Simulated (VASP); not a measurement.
Crystal: TaCuN2.

```xyz
4
Lattice="1.5680 0.9053 5.8127 -1.5680 0.9053 5.8127 0.0000 -1.8106 5.8127" Properties=species:S:1:pos:R:3 pbc="T T T"
Ta    0.0000    0.0000    8.7190
Cu    0.0000    0.0000    0.0000
N     0.0000    0.0000    2.0751
N     0.0000    0.0000   15.3629
```

Base run:

| Quantity | Value |
| --- | --- |
| Program | VASP 6.6.1 |
| Functional | LDA |
| Potentials or basis | VASP PAW LDA potentials, release 64 (Ta_pv, Cu, N) |
| Cutoff | 520 eV |
| k mesh | 7 × 7 × 7 |
| Occupations | gaussian, width 0.05 eV |
| Spin | collinear spin, ferromagnetic start |
| Starting moments | [0.0, 0.6, 0.0, 0.0] μB |
| Hubbard terms | Cu d U = 5 eV, Ta d U = 5 eV |

Its results: band gap on the k mesh 1.35 eV, indirect (least direct gap 1.97 eV); pressure 22.4 GPa; net moment 0.00 μB per cell; largest force 6.938 eV/Å.

Q: The run is repeated on the same cell with these changes: hubbard terms from Cu d U = 5 eV, Ta d U = 5 eV to Cu d U = 4 eV, Ta d U = 4 eV; further incar settings from ALGO = Normal; EDIFF = 1e-06; NBANDS = 28 to ALGO = Normal; EDIFF = 1e-07. What comes out?

A: Band gap on the k mesh 1.28 eV, indirect (least direct gap 1.94 eV); pressure 20.6 GPa; net moment 0.00 μB per cell; largest force 6.833 eV/Å.

Caveats: spin-orbit coupling is left out, which moves the levels of the heavy elements; an odd mesh through Γ misses points on the zone boundary, where band edges often lie; forces of over 1 eV/Å show positions far from the minimum, so gaps and moduli don't describe the material at rest.

Of two timed runs behind this (LDA+U single point; inputs of 4 atoms), the shorter needed 6.8 min of wall time and the longer 7.8 min, on one MPI rank of AMD EPYC 7R43 (Zen 3). Launch command: `mpirun -np 1 vasp_std > vasp.out`. The hosts were shared with other jobs, which can slow a run.
